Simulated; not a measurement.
Input for the program (plane-wave DFT, PAW):

```yaml
crystal:
  lattice:
    - [3.9107729845, 0.0, 0.0]
    - [0.0, 3.9107729845, 0.0]
    - [0.0, 0.0, 8.1103261627]
  atoms:
    - { symbol: Bi, position: [0.0, 0.5, 0.1575439215] }
    - { symbol: Bi, position: [0.5, 0.0, 0.8424560785] }
    - { symbol: Cl, position: [0.0, 0.5, 0.6709279733] }
    - { symbol: Cl, position: [0.5, 0.0, 0.3290720267] }
    - { symbol: O, position: [0.0, 0.0, 0.0] }
    - { symbol: O, position: [0.5, 0.5, 0.0] }
basis:
  ecutwfc: 420
kpoints:
  mp_grid: { grid: [6, 6, 4] }
hamiltonian:
  xc: pbe
  dispersion: d3bj
scf:
  occupations: { method: gaussian, width: 0.02 }
output:
  forces: true
  stress: true
  eigenvalues: true
relax:
  adjacent_minimum: "off"
  f_tol: 0.005
  max_steps: 50
  cell: { stress_tol: 0.05 }
```

Run as
```bash
dft run input.yaml --threads 1 --pin off --max-ram 2560MiB --backend cpu --events-out ev --progress --plain --runs-dir out
```

Theory: DFT PBE+D3(BJ), scalar-relativistic, plane waves, PAW.

Part of what the program printed, abridged:

```
Pseudopotentials: kind: paw
Pseudopotential: Bi, paw, valence charge 15, recommended cutoff 420 eV (normal)
Pseudopotential: Cl, paw, valence charge 7, recommended cutoff 420 eV (normal)
Pseudopotential: O, paw, valence charge 6, recommended cutoff 420 eV (normal)
Functional definition: PBE
Crystal: 6 atoms, lattice volume = 124.041 Å³
Basis set: ecut = 420 eV, 2427 PW (Γ), exchange–correlation on 54×54×120 points (8 copies of the dense FFT grid, shifted against one another)
Bands: 34, of which v1, the nominal top of the filled ones, is band 28 counted from 1 (27 counted from 0)
Symmetry: 16 space group operations
Space group: P4/nmm (ITA 129), of the structure as read, at distance tolerance 5.0e-5 Å
k-points: 30 of 144
Initial density: superposition of atomic densities (neutral atoms: chi_scale 0, normalization atom), corrected by the library's trained network
Initial wavefunctions: pseudopotential atomic-orbital guess
Functional: x = pbe(κ = 0.804, μ = 0.21951497), c = pbe(β = 0.06672455)
SCF iter   1: F=—  HF=-28091.075245 eV  |F-HF|=—  |Δ(HF+E_count)|=         —  Δρ=1.17e-3  dr2=6.74e-4  ethr=1.77e-3  ⟨swp⟩=6.4  Hψ=4579  notcnv=0
SCF iter   2: F=—  HF=-28091.075970 eV  |F-HF|=—  |Δ(HF+E_count)|=   7.25e-4  Δρ=6.27e-4  dr2=1.89e-4  ethr=1.20e-6  ⟨swp⟩=3.0  Hψ=2313  notcnv=0  defer=47
SCF iter   3: F=—  HF=-28091.076466 eV  |F-HF|=—  |Δ(HF+E_count)|=   4.96e-4  Δρ=1.58e-4  dr2=1.91e-5  ethr=3.38e-7  ⟨swp⟩=2.0  Hψ=1797  notcnv=0  defer=47
SCF iter   4: F=—  HF=-28091.076464 eV  |F-HF|=—  |Δ(HF+E_count)|=   2.11e-6  Δρ=4.91e-5  dr2=1.81e-6  ethr=3.41e-8  ⟨swp⟩=2.8  Hψ=1710  notcnv=0  defer=47
SCF iter   5: F=—  HF=-28091.076466 eV  |F-HF|=—  |Δ(HF+E_count)|=   1.51e-6  Δρ=8.46e-6  dr2=1.25e-7  ethr=3.23e-9  ⟨swp⟩=2.0  Hψ=1797  notcnv=0  defer=47
SCF iter   6: F=-28091.076466 eV  HF=-28091.076466 eV  |F-HF|=3.97e-10  |Δ(HF+E_count)|=   6.72e-8  Δρ=3.41e-6  dr2=2.19e-8  ethr=1.79e-10  ⟨swp⟩=8.9  Hψ=4080  notcnv=0
SCF 1 converged in 6 iterations: F = -28091.076466 eV  dr2 = 2.19e-8
relax step   1: F+E_penalty+E_count = -28091.07646582 eV  Δ(F+E_penalty+E_count) = +0.000e0 eV  max|allowed force component| = 1.019e-2 eV/Å  Δτ_max = 0.0000 Å  P = -1.985 GPa  Ω = 124.041 Å³  (6 SCF iters, dr2 threshold 1.00e-7 eV, accepted)
Crystal: 6 atoms, lattice volume = 116.115 Å³
Basis set: ecut = 420 eV, 2299 PW (Γ), exchange–correlation on 54×54×120 points (8 copies of the dense FFT grid, shifted against one another)
Initial density: handed on by an earlier stage of this run
Initial wavefunctions: those handed on with the density
SCF iter   1: F=—  HF=-28091.147833 eV  |F-HF|=—  |Δ(HF+E_count)|=         —  Δρ=6.30e-3  dr2=4.22e-2  ethr=7.47e-5  ⟨swp⟩=1.9  Hψ=5178  notcnv=0
SCF iter   2: F=—  HF=-28091.138498 eV  |F-HF|=—  |Δ(HF+E_count)|=   9.33e-3  Δρ=3.33e-3  dr2=9.43e-3  ethr=7.47e-5  ⟨swp⟩=3.0  Hψ=2036  notcnv=0
SCF iter   3: F=—  HF=-28091.137714 eV  |F-HF|=—  |Δ(HF+E_count)|=   7.84e-4  Δρ=1.68e-3  dr2=4.30e-3  ethr=1.68e-5  ⟨swp⟩=2.1  Hψ=1889  notcnv=0
SCF iter   4: F=—  HF=-28091.137188 eV  |F-HF|=—  |Δ(HF+E_count)|=   5.25e-4  Δρ=5.46e-4  dr2=3.13e-4  ethr=7.67e-6  ⟨swp⟩=2.1  Hψ=1484  notcnv=0
SCF iter   5: F=—  HF=-28091.137262 eV  |F-HF|=—  |Δ(HF+E_count)|=   7.33e-5  Δρ=8.78e-5  dr2=8.00e-6  ethr=5.59e-7  ⟨swp⟩=2.2  Hψ=1563  notcnv=0
SCF iter   6: F=-28091.137271 eV  HF=-28091.137270 eV  |F-HF|=4.30e-7  |Δ(HF+E_count)|=   8.43e-6  Δρ=2.04e-5  dr2=3.34e-7  ethr=1.07e-9  ⟨swp⟩=5.1  Hψ=5422  notcnv=0
SCF 2 converged in 6 iterations: F = -28091.137271 eV  dr2 = 3.34e-7
relax step   2: F+E_penalty+E_count = -28091.13727061 eV  Δ(F+E_penalty+E_count) = -6.080e-2 eV  max|allowed force component| = 6.304e-2 eV/Å  Δτ_max = 0.0975 Å  P = +0.631 GPa  Ω = 116.115 Å³  energy of the carried Pulay correction = +1.107e-2 eV  (6 SCF iters, dr2 threshold 6.00e-7 eV, accepted)
Crystal: 6 atoms, lattice volume = 113.671 Å³
Basis set: ecut = 420 eV, 2257 PW (Γ), exchange–correlation on 54×54×120 points (8 copies of the dense FFT grid, shifted against one another)
SCF iter   1: F=—  HF=-28091.166561 eV  |F-HF|=—  |Δ(HF+E_count)|=         —  Δρ=2.39e-3  dr2=4.62e-3  ethr=7.66e-6  ⟨swp⟩=2.1  Hψ=6002  notcnv=0
SCF iter   2: F=—  HF=-28091.166263 eV  |F-HF|=—  |Δ(HF+E_count)|=   2.98e-4  Δρ=1.24e-3  dr2=1.03e-3  ethr=7.66e-6  ⟨swp⟩=2.8  Hψ=1908  notcnv=0
SCF iter   3: F=—  HF=-28091.166456 eV  |F-HF|=—  |Δ(HF+E_count)|=   1.92e-4  Δρ=3.09e-4  dr2=8.76e-5  ethr=1.83e-6  ⟨swp⟩=2.3  Hψ=1837  notcnv=0
SCF iter   4: F=—  HF=-28091.166524 eV  |F-HF|=—  |Δ(HF+E_count)|=   6.78e-5  Δρ=2.27e-4  dr2=6.65e-5  ethr=1.56e-7  ⟨swp⟩=2.0  Hψ=1560  notcnv=0
SCF iter   5: F=—  HF=-28091.166513 eV  |F-HF|=—  |Δ(HF+E_count)|=   1.03e-5  Δρ=5.06e-5  dr2=2.07e-6  ethr=1.19e-7  ⟨swp⟩=2.1  Hψ=1431  notcnv=0
SCF iter   6: F=-28091.166515 eV  HF=-28091.166514 eV  |F-HF|=1.77e-7  |Δ(HF+E_count)|=   9.30e-7  Δρ=1.18e-5  dr2=1.37e-7  ethr=1.07e-9  ⟨swp⟩=5.5  Hψ=4234  notcnv=0
SCF 3 converged in 6 iterations: F = -28091.166515 eV  dr2 = 1.37e-7
relax step   3: F+E_penalty+E_count = -28091.16651460 eV  Δ(F+E_penalty+E_count) = -2.924e-2 eV  max|allowed force component| = 8.923e-2 eV/Å  Δτ_max = 0.0528 Å  P = +0.915 GPa  Ω = 113.671 Å³  energy of the carried Pulay correction = +1.463e-2 eV  (6 SCF iters, dr2 threshold 6.00e-7 eV, accepted)
Crystal: 6 atoms, lattice volume = 111.287 Å³
Basis set: ecut = 420 eV, 2185 PW (Γ), exchange–correlation on 54×54×120 points (8 copies of the dense FFT grid, shifted against one another)
SCF iter   1: F=—  HF=-28091.183763 eV  |F-HF|=—  |Δ(HF+E_count)|=         —  Δρ=3.74e-3  dr2=1.11e-2  ethr=1.92e-5  ⟨swp⟩=2.2  Hψ=6052  notcnv=0
SCF iter   2: F=—  HF=-28091.183255 eV  |F-HF|=—  |Δ(HF+E_count)|=   5.08e-4  Δρ=1.97e-3  dr2=2.61e-3  ethr=1.92e-5  ⟨swp⟩=3.0  Hψ=1990  notcnv=0
SCF iter   3: F=—  HF=-28091.183735 eV  |F-HF|=—  |Δ(HF+E_count)|=   4.79e-4  Δρ=3.78e-4  dr2=1.29e-4  ethr=4.65e-6  ⟨swp⟩=2.9  Hψ=1884  notcnv=0
SCF iter   4: F=—  HF=-28091.183806 eV  |F-HF|=—  |Δ(HF+E_count)|=   7.12e-5  Δρ=5.75e-5  dr2=3.03e-6  ethr=2.31e-7  ⟨swp⟩=2.3  Hψ=1513  notcnv=0
SCF iter   5: F=-28091.183810 eV  HF=-28091.183810 eV  |F-HF|=1.64e-7  |Δ(HF+E_count)|=   3.45e-6  Δρ=1.31e-5  dr2=1.72e-7  ethr=5.41e-9  ⟨swp⟩=2.1  Hψ=1574  notcnv=0
SCF iter   6: F=-28091.183810 eV  HF=-28091.183810 eV  |F-HF|=1.00e-8  |Δ(HF+E_count)|=   2.09e-7  Δρ=3.18e-6  dr2=1.00e-8  ethr=3.08e-10  ⟨swp⟩=2.6  Hψ=3684  notcnv=0
the search or the solves at the SCF's close seem to have found levels that the self-consistency loop had missed (the run counts 1). By its estimate they hold under 1e-12 electrons; where the run keeps them, the occupations were computed again with them
SCF 4 converged in 6 iterations: F = -28091.183810 eV  dr2 = 1.00e-8
relax step   4: F+E_penalty+E_count = -28091.18380974 eV  Δ(F+E_penalty+E_count) = -1.730e-2 eV  max|allowed force component| = 3.920e-2 eV/Å  Δτ_max = 0.0547 Å  P = +0.553 GPa  Ω = 111.287 Å³  energy of the carried Pulay correction = +1.818e-2 eV  (6 SCF iters, dr2 threshold 6.00e-7 eV, accepted)
Crystal: 6 atoms, lattice volume = 113.332 Å³
Basis set: ecut = 420 eV, 2241 PW (Γ), exchange–correlation on 54×54×120 points (8 copies of the dense FFT grid, shifted against one another)
SCF iter   1: F=—  HF=-28091.183313 eV  |F-HF|=—  |Δ(HF+E_count)|=         —  Δρ=1.66e-3  dr2=2.86e-3  ethr=5.05e-6  ⟨swp⟩=2.1  Hψ=6065  notcnv=0
SCF iter   2: F=—  HF=-28091.182872 eV  |F-HF|=—  |Δ(HF+E_count)|=   4.42e-4  Δρ=9.40e-4  dr2=7.59e-4  ethr=5.05e-6  ⟨swp⟩=2.8  Hψ=1925  notcnv=0
SCF iter   3: F=—  HF=-28091.182922 eV  |F-HF|=—  |Δ(HF+E_count)|=   5.00e-5  Δρ=5.85e-4  dr2=5.04e-4  ethr=1.36e-6  ⟨swp⟩=2.5  Hψ=1879  notcnv=0
SCF iter   4: F=—  HF=-28091.182856 eV  |F-HF|=—  |Δ(HF+E_count)|=   6.54e-5  Δρ=1.50e-4  dr2=2.31e-5  ethr=9.00e-7  ⟨swp⟩=2.0  Hψ=1277  notcnv=0
SCF iter   5: F=—  HF=-28091.182865 eV  |F-HF|=—  |Δ(HF+E_count)|=   8.25e-6  Δρ=3.05e-5  dr2=8.33e-7  ethr=4.12e-8  ⟨swp⟩=2.0  Hψ=1490  notcnv=0
SCF iter   6: F=-28091.182866 eV  HF=-28091.182866 eV  |F-HF|=1.89e-8  |Δ(HF+E_count)|=   1.09e-6  Δρ=7.80e-6  dr2=8.45e-8  ethr=1.07e-9  ⟨swp⟩=5.5  Hψ=4366  notcnv=0
SCF 5 converged in 6 iterations: F = -28091.182866 eV  dr2 = 8.45e-8
relax step   5: F+E_penalty+E_count = -28091.18286563 eV  Δ(F+E_penalty+E_count) = +9.441e-4 eV  max|allowed force component| = 2.513e-2 eV/Å  Δτ_max = 0.0224 Å  P = -0.264 GPa  Ω = 113.332 Å³  energy of the carried Pulay correction = +1.513e-2 eV  (6 SCF iters, dr2 threshold 6.00e-7 eV, accepted)
Crystal: 6 atoms, lattice volume = 112.576 Å³
Basis set: ecut = 420 eV, 2201 PW (Γ), exchange–correlation on 54×54×120 points (8 copies of the dense FFT grid, shifted against one another)
SCF iter   1: F=—  HF=-28091.184852 eV  |F-HF|=—  |Δ(HF+E_count)|=         —  Δρ=7.01e-4  dr2=4.78e-4  ethr=9.65e-7  ⟨swp⟩=3.3  Hψ=5254  notcnv=0
SCF iter   2: F=—  HF=-28091.184758 eV  |F-HF|=—  |Δ(HF+E_count)|=   9.40e-5  Δρ=3.46e-4  dr2=1.28e-4  ethr=8.54e-7  ⟨swp⟩=2.0  Hψ=1838  notcnv=0
SCF iter   3: F=—  HF=-28091.184742 eV  |F-HF|=—  |Δ(HF+E_count)|=   1.65e-5  Δρ=7.43e-5  dr2=7.88e-6  ethr=2.29e-7  ⟨swp⟩=2.0  Hψ=1847  notcnv=0
SCF iter   4: F=-28091.184742 eV  HF=-28091.184742 eV  |F-HF|=9.88e-8  |Δ(HF+E_count)|=   3.47e-7  Δρ=1.34e-5  dr2=1.71e-7  ethr=1.41e-8  ⟨swp⟩=2.6  Hψ=1708  notcnv=0
SCF iter   5: F=-28091.184742 eV  HF=-28091.184742 eV  |F-HF|=4.38e-9  |Δ(HF+E_count)|=   1.34e-7  Δρ=3.53e-6  dr2=2.07e-8  ethr=3.05e-10  ⟨swp⟩=2.1  Hψ=1853  notcnv=0
SCF iter   6: F=-28091.184742 eV  HF=-28091.184742 eV  |F-HF|=7.57e-10  |Δ(HF+E_count)|=   1.42e-8  Δρ=7.06e-7  dr2=5.45e-10  ethr=3.70e-11  ⟨swp⟩=2.0  Hψ=3203  notcnv=0
SCF 6 converged in 6 iterations: F = -28091.184742 eV  dr2 = 5.45e-10
relax step   6: F+E_penalty+E_count = -28091.18474215 eV  Δ(F+E_penalty+E_count) = -1.877e-3 eV  max|allowed force component| = 1.031e-2 eV/Å  Δτ_max = 0.0135 Å  P = +0.002 GPa  Ω = 112.576 Å³  energy of the carried Pulay correction = +1.625e-2 eV  (6 SCF iters, dr2 threshold 2.32e-7 eV, accepted)
Crystal: 6 atoms, lattice volume = 112.556 Å³
SCF iter   1: F=—  HF=-28091.184772 eV  |F-HF|=—  |Δ(HF+E_count)|=         —  Δρ=1.64e-4  dr2=2.18e-5  ethr=3.70e-8  ⟨swp⟩=3.3  Hψ=5027  notcnv=0
SCF iter   2: F=—  HF=-28091.184770 eV  |F-HF|=—  |Δ(HF+E_count)|=   1.70e-6  Δρ=7.66e-5  dr2=5.19e-6  ethr=3.70e-8  ⟨swp⟩=2.1  Hψ=1818  notcnv=0
SCF iter   3: F=—  HF=-28091.184766 eV  |F-HF|=—  |Δ(HF+E_count)|=   4.17e-6  Δρ=1.73e-5  dr2=4.23e-7  ethr=9.27e-9  ⟨swp⟩=2.3  Hψ=1872  notcnv=0
SCF iter   4: F=—  HF=-28091.184766 eV  |F-HF|=—  |Δ(HF+E_count)|=   2.50e-8  Δρ=3.14e-6  dr2=9.33e-9  ethr=7.55e-10  ⟨swp⟩=2.7  Hψ=1757  notcnv=0
SCF iter   5: F=-28091.184766 eV  HF=-28091.184766 eV  |F-HF|=2.76e-10  |Δ(HF+E_count)|=   7.40e-9  Δρ=7.99e-7  dr2=6.32e-10  ethr=1.67e-11  ⟨swp⟩=2.4  Hψ=1655  notcnv=0
SCF iter   6: F=-28091.184766 eV  HF=-28091.184766 eV  |F-HF|=2.91e-11  |Δ(HF+E_count)|=  4.58e-10  Δρ=1.69e-7  dr2=3.42e-11  ethr=1.13e-12  ⟨swp⟩=1.9  Hψ=3421  notcnv=0
SCF 7 converged in 6 iterations: F = -28091.184766 eV  dr2 = 3.42e-11
relax step   7: F+E_penalty+E_count = -28091.18476607 eV  Δ(F+E_penalty+E_count) = -2.392e-5 eV  max|allowed force component| = 1.924e-2 eV/Å  Δτ_max = 0.0039 Å  P = -0.006 GPa  Ω = 112.556 Å³  energy of the carried Pulay correction = +1.628e-2 eV  (6 SCF iters, dr2 threshold 6.64e-9 eV, rejected (line search))
Crystal: 6 atoms, lattice volume = 112.566 Å³
SCF iter   1: F=—  HF=-28091.184778 eV  |F-HF|=—  |Δ(HF+E_count)|=         —  Δρ=9.90e-5  dr2=7.93e-6  ethr=1.44e-8  ⟨swp⟩=2.4  Hψ=4325  notcnv=0
SCF iter   2: F=—  HF=-28091.184800 eV  |F-HF|=—  |Δ(HF+E_count)|=   2.17e-5  Δρ=4.64e-5  dr2=2.04e-6  ethr=1.42e-8  ⟨swp⟩=2.2  Hψ=1861  notcnv=0
SCF iter   3: F=—  HF=-28091.184786 eV  |F-HF|=—  |Δ(HF+E_count)|=   1.38e-5  Δρ=1.01e-5  dr2=1.54e-7  ethr=3.64e-9  ⟨swp⟩=2.2  Hψ=1867  notcnv=0
SCF iter   4: F=—  HF=-28091.184786 eV  |F-HF|=—  |Δ(HF+E_count)|=   1.19e-9  Δρ=1.84e-6  dr2=3.31e-9  ethr=2.75e-10  ⟨swp⟩=2.9  Hψ=1936  notcnv=0
SCF iter   5: F=—  HF=-28091.184786 eV  |F-HF|=—  |Δ(HF+E_count)|=   2.33e-9  Δρ=4.17e-7  dr2=1.82e-10  ethr=5.91e-12  ⟨swp⟩=2.0  Hψ=1457  notcnv=0
SCF iter   6: F=-28091.184786 eV  HF=-28091.184786 eV  |F-HF|=1.82e-11  |Δ(HF+E_count)|=  1.13e-10  Δρ=9.87e-8  dr2=1.06e-11  ethr=1.00e-12  ⟨swp⟩=5.0  Hψ=4058  notcnv=0
SCF 8 converged in 6 iterations: F = -28091.184786 eV  dr2 = 1.06e-11
relax step   8: F+E_penalty+E_count = -28091.18478589 eV  Δ(F+E_penalty+E_count) = -4.374e-5 eV  max|allowed force component| = 1.455e-4 eV/Å  Δτ_max = 0.0020 Å  P = +0.000 GPa  Ω = 112.566 Å³  energy of the carried Pulay correction = +1.627e-2 eV  (6 SCF iters, accepted)
Basis set: ecut = 420 eV, 2201 PW (Γ), exchange–correlation on 54×54×100 points (8 copies of the dense FFT grid, shifted against one another)
Initial wavefunctions: pseudopotential atomic-orbital guess (no wavefunctions were taken with the density)
SCF iter   1: F=—  HF=-28091.176889 eV  |F-HF|=—  |Δ(HF+E_count)|=         —  Δρ=3.21e-4  dr2=1.65e-5  ethr=1.68e-7  ⟨swp⟩=3.4  Hψ=7641  notcnv=0
SCF iter   2: F=—  HF=-28091.176884 eV  |F-HF|=—  |Δ(HF+E_count)|=   4.84e-6  Δρ=1.57e-4  dr2=3.28e-6  ethr=2.95e-8  ⟨swp⟩=2.0  Hψ=1534  notcnv=0
SCF iter   3: F=—  HF=-28091.176918 eV  |F-HF|=—  |Δ(HF+E_count)|=   3.39e-5  Δρ=1.97e-5  dr2=7.56e-8  ethr=5.85e-9  ⟨swp⟩=2.0  Hψ=1556  notcnv=0
SCF iter   4: F=—  HF=-28091.176919 eV  |F-HF|=—  |Δ(HF+E_count)|=   1.96e-7  Δρ=9.54e-7  dr2=8.59e-10  ethr=1.35e-10  ⟨swp⟩=2.0  Hψ=1567  notcnv=0
SCF iter   5: F=—  HF=-28091.176919 eV  |F-HF|=—  |Δ(HF+E_count)|=  3.64e-10  Δρ=2.75e-7  dr2=8.24e-11  ethr=1.53e-12  ⟨swp⟩=2.3  Hψ=1805  notcnv=0
SCF iter   6: F=-28091.176919 eV  HF=-28091.176919 eV  |F-HF|=0.00e0  |Δ(HF+E_count)|=  7.28e-12  Δρ=4.33e-8  dr2=3.39e-12  ethr=1.00e-12  ⟨swp⟩=4.3  Hψ=3665  notcnv=0
SCF 9 converged in 6 iterations: F = -28091.176919 eV  dr2 = 3.39e-12
Crystal: 6 atoms, lattice volume = 112.172 Å³
Basis set: ecut = 420 eV, 2193 PW (Γ), exchange–correlation on 54×54×100 points (8 copies of the dense FFT grid, shifted against one another)
SCF iter   1: F=—  HF=-28091.177833 eV  |F-HF|=—  |Δ(HF+E_count)|=         —  Δρ=3.63e-4  dr2=1.19e-4  ethr=2.65e-7  ⟨swp⟩=3.0  Hψ=5600  notcnv=0
SCF iter   2: F=—  HF=-28091.177820 eV  |F-HF|=—  |Δ(HF+E_count)|=   1.34e-5  Δρ=1.89e-4  dr2=3.26e-5  ethr=2.13e-7  ⟨swp⟩=2.0  Hψ=1788  notcnv=0
SCF iter   3: F=—  HF=-28091.177794 eV  |F-HF|=—  |Δ(HF+E_count)|=   2.53e-5  Δρ=4.02e-5  dr2=1.94e-6  ethr=5.82e-8  ⟨swp⟩=2.0  Hψ=1839  notcnv=0
SCF iter   4: F=-28091.177795 eV  HF=-28091.177795 eV  |F-HF|=4.34e-8  |Δ(HF+E_count)|=   5.00e-7  Δρ=6.55e-6  dr2=3.86e-8  ethr=3.47e-9  ⟨swp⟩=2.3  Hψ=1575  notcnv=0
SCF iter   5: F=-28091.177795 eV  HF=-28091.177795 eV  |F-HF|=2.16e-9  |Δ(HF+E_count)|=   4.86e-8  Δρ=1.62e-6  dr2=3.85e-9  ethr=6.90e-11  ⟨swp⟩=2.1  Hψ=1564  notcnv=0
SCF iter   6: F=-28091.177795 eV  HF=-28091.177795 eV  |F-HF|=1.46e-10  |Δ(HF+E_count)|=   3.65e-9  Δρ=3.65e-7  dr2=1.30e-10  ethr=6.87e-12  ⟨swp⟩=2.0  Hψ=3027  notcnv=0
SCF 10 converged in 6 iterations: F = -28091.177795 eV  dr2 = 1.30e-10
relax step  10: F+E_penalty+E_count = -28091.17779478 eV  Δ(F+E_penalty+E_count) = -8.762e-4 eV  max|allowed force component| = 8.466e-4 eV/Å  Δτ_max = 0.0056 Å  P = +0.003 GPa  Ω = 112.172 Å³  energy of the carried Pulay correction = +6.042e-4 eV  (6 SCF iters, dr2 threshold 8.89e-8 eV, accepted)
SCF iter   1: F=—  HF=-28091.177228 eV  |F-HF|=—  |Δ(HF+E_count)|=         —  Δρ=2.24e-5  dr2=8.49e-8  ethr=1.21e-7  ⟨swp⟩=3.4  Hψ=7640  notcnv=0
SCF iter   2: F=—  HF=-28091.177194 eV  |F-HF|=—  |Δ(HF+E_count)|=   3.44e-5  Δρ=1.05e-5  dr2=1.46e-8  ethr=1.52e-10  ⟨swp⟩=2.4  Hψ=1915  notcnv=0
SCF iter   3: F=—  HF=-28091.177194 eV  |F-HF|=—  |Δ(HF+E_count)|=   5.48e-8  Δρ=1.66e-6  dr2=5.53e-10  ethr=2.60e-11  ⟨swp⟩=2.0  Hψ=1559  notcnv=0
SCF iter   4: F=-28091.177194 eV  HF=-28091.177194 eV  |F-HF|=1.82e-11  |Δ(HF+E_count)|=   1.56e-9  Δρ=1.32e-7  dr2=1.19e-11  ethr=1.00e-12  ⟨swp⟩=2.1  Hψ=1830  notcnv=0
SCF iter   5: F=-28091.177194 eV  HF=-28091.177194 eV  |F-HF|=1.46e-11  |Δ(HF+E_count)|=  2.18e-11  Δρ=3.94e-8  dr2=1.64e-12  ethr=1.00e-12  ⟨swp⟩=1.0  Hψ=1020  notcnv=0
SCF iter   6: F=-28091.177194 eV  HF=-28091.177194 eV  |F-HF|=0.00e0  |Δ(HF+E_count)|=  3.64e-12  Δρ=9.01e-9  dr2=6.92e-14  ethr=1.00e-12  ⟨swp⟩=1.0  Hψ=1020  notcnv=0
SCF iter   7: F=-28091.177194 eV  HF=-28091.177194 eV  |F-HF|=1.46e-11  |Δ(HF+E_count)|=  7.28e-12  Δρ=2.35e-9  dr2=5.55e-15  ethr=1.00e-12  ⟨swp⟩=1.0  Hψ=1020  notcnv=0
SCF iter   8: F=-28091.177194 eV  HF=-28091.177194 eV  |F-HF|=1.46e-11  |Δ(HF+E_count)|=  1.09e-11  Δρ=5.32e-10  dr2=4.80e-16  ethr=1.00e-12  ⟨swp⟩=1.0  Hψ=2160  notcnv=0
SCF 11 converged in 8 iterations: F = -28091.177194 eV  dr2 = 4.80e-16
SCF converged after 8 iterations
Free energy (F): -28091.177194 eV
Harris-Foulkes:  -28091.177194 eV  (|F-HF|=1.46e-11)
Internal energy: -28091.177194 eV  (E = F + TS)
E sigma→0 (E₀):  -28091.177194 eV
Fermi energy:    9.049213 eV
--- Per-component energies (eV) ---
  E_band       = -202.793905
  E_kinetic    = 1274.672316
  E_local      = -4697.221396  (includes V_loc(G=0)·N_el)
  E_nonlocal   = 1282.021672
  E_hartree    = 1649.859777
  E_xc         = -667.270020
  E_vxc        = -724.120300  (∫ρ·V_xc dr)
  E_paw        = -22960.457631  (= ΣΔE_a)
  E_vpaw       = -637.869947  (= ΣTr[D̂ρ^β])
  E_aug_tail   = 0.004197  (compensation charges beyond the density's cutoff)
  E_ewald      = -3971.045018
  E_disp       = -1.741092  (pairwise vdW)
  E_smearing   =  0.000000  (= −TS)
--- Forces (eV/Å), atoms counted from 1 ---
  atom   1  Bi     0.00000000     0.00000000     0.00104485
  atom   2  Bi     0.00000000     0.00000000    -0.00104485
  atom   3  Cl     0.00000000     0.00000000    -0.00080491
  atom   4  Cl     0.00000000     0.00000000     0.00080491
  atom   5  O      0.00000000     0.00000000     0.00000000
  atom   6  O      0.00000000     0.00000000     0.00000000
--- Stress (GPa, compression-positive) ---
        0.001985       0.000000       0.000000
        0.000000       0.001985       0.000000
        0.000000       0.000000      -0.012603
  P = ⅓ Tr σ = -0.0029 GPa (-0.029 kbar)
--- Band table (eV; the first three rows and the last of 30) ---
  k-point 0: bands = ["-14.1722", "-13.9863", "-13.9851", "-13.9851", "-13.9773", "-13.9466", "-13.9334", "-13.9199", "-13.9199", "-13.9087", "-10.4788", "-8.0051", "-5.9644", "-5.6222", "-1.4791", "0.9659", "3.4180", "3.4180", "5.7854", "6.2011", "6.3030", "6.3030", "6.3167", "6.3167", "6.7455", "6.7455", "6.7892", "7.0444", "10.8829", "11.5987", "13.0732", "13.0732", "14.9313", "14.9313"]
  k-point 1: bands = ["-14.1722", "-13.9863", "-13.9850", "-13.9850", "-13.9771", "-13.9467", "-13.9334", "-13.9201", "-13.9201", "-13.9088", "-10.4764", "-8.0052", "-6.0776", "-5.5071", "-1.4125", "0.8345", "3.4362", "3.4362", "5.6653", "5.9686", "5.9686", "6.2002", "6.5467", "6.5467", "6.8513", "6.8513", "7.0282", "7.2670", "10.6266", "11.2248", "13.0902", "13.0902", "14.8472", "14.8472"]
  k-point 2: bands = ["-14.1722", "-13.9863", "-13.9849", "-13.9849", "-13.9769", "-13.9468", "-13.9334", "-13.9202", "-13.9202", "-13.9088", "-10.4739", "-8.0052", "-6.1566", "-5.4263", "-1.3384", "0.6984", "3.4555", "3.4555", "5.5699", "5.8178", "5.8178", "6.1990", "6.5841", "6.5841", "6.9652", "6.9652", "7.3462", "7.4246", "10.3912", "10.8229", "13.1092", "13.1092", "14.7618", "14.7618"]
  k-point 29: bands = ["-14.1573", "-14.1573", "-13.9686", "-13.9686", "-13.9227", "-13.9227", "-13.9198", "-13.9198", "-13.9126", "-13.9126", "-8.7848", "-8.7848", "-5.3393", "-5.3393", "-1.9041", "-1.9041", "3.2750", "3.2750", "5.0211", "5.0211", "5.5062", "5.5062", "6.0164", "6.0164", "6.3570", "6.3570", "7.2100", "7.2100", "12.2172", "12.2172", "13.8039", "13.8039", "14.3141", "14.3141"]
--- Relaxed structure (9 steps of the walk, 8 accepted, 2 SCFs on fresh bases) ---
  F+E_penalty+E_count = -28091.17719383 eV   max|allowed force component| = 1.045e-3 eV/Å   (the final SCF, on the basis selected at the relaxed cell)
  cell:  # Å, volume = 112.1718 Å³
    - [3.90630395, 0.0, 0.0]
    - [0.0, 3.90630395, 0.0]
    - [0.0, 0.0, 7.35108864]
  atoms:
    - { symbol: Bi, position: [0.0, 0.49999999, 0.17279138] }
    - { symbol: Bi, position: [0.49999999, 0.0, 0.82720861] }
    - { symbol: Cl, position: [0.0, 0.49999999, 0.64628643] }
    - { symbol: Cl, position: [0.49999999, 0.0, 0.35371356] }
    - { symbol: O, position: [0.0, 0.0, 0.0] }
    - { symbol: O, position: [0.49999999, 0.49999999, 0.0] }
```

The relaxation met its thresholds.

The run took 3.3 min on 1 thread of Intel(R) Xeon(R) Processor @ 2.50GHz (Skylake/Cascade Lake), with other jobs on the host, peak memory 0.46 GiB.

Spin–orbit coupling is left out, which can shift energies with elements as heavy as these.